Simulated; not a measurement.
NbB2:

```
Nb B
1.0
     3.08600    0.00000    0.00000
    -1.54300    2.67255    0.00000
     0.00000    0.00000    3.30600
Nb B
1 2
Direct
  0.00000 0.00000 0.00000
  0.66667 0.33333 0.50000
  0.33333 0.66667 0.50000
```

Base run:

| Property | Result |
| --- | --- |
| Program | unnamed code |
| Functional | PBEsol |
| Potentials or basis | built-in PAW |
| Cutoff | 420 eV (not typed: the program's choice for these potentials) |
| k mesh | 10 × 10 × 8 |
| Occupations | fermi-dirac, width 0.05 eV |
| Spin | no spin polarisation |

Its results: band gap on the k mesh none (metal or under the smearing width); pressure 0.5 GPa.

Question: After a change of settings the same cell gave: band gap on the k mesh none (metal or under the smearing width); pressure 10.4 GPa. Which change was it?
A. k mesh from 10 × 10 × 8 to 7 × 7 × 6; spin from no spin polarisation to spin-orbit coupling, no magnetisation; potential files from those of the base run to others of the same set
B. functional from PBEsol to RPBE
C. functional from PBEsol to LDA
D. occupations from fermi-dirac, width 0.05 eV to gaussian, width 0.1 eV

Answer: B.

RPBE binds less tightly than PBEsol, so the same cell stands under more pressure.

Caveats: the PAW data sets come from PBE, with cores solved anew for the run's functional, which leaves a small shift of forces and pressure.

Time and hardware: 7 timed runs behind this (inputs of 3 atoms) needed 0.98 to 5.8 s of wall time each (median 1.2 s), on 2 threads of Intel Xeon Platinum 8259CL (Skylake/Cascade Lake) or Intel Xeon Platinum 8375C (Ice Lake). Among them: RPBE single point, 0.98 s; PBEsol band structure with spin-orbit coupling, 5.8 s. This isn't a like-for-like benchmark. The hosts were shared, so the times are rough. The program was a development build.
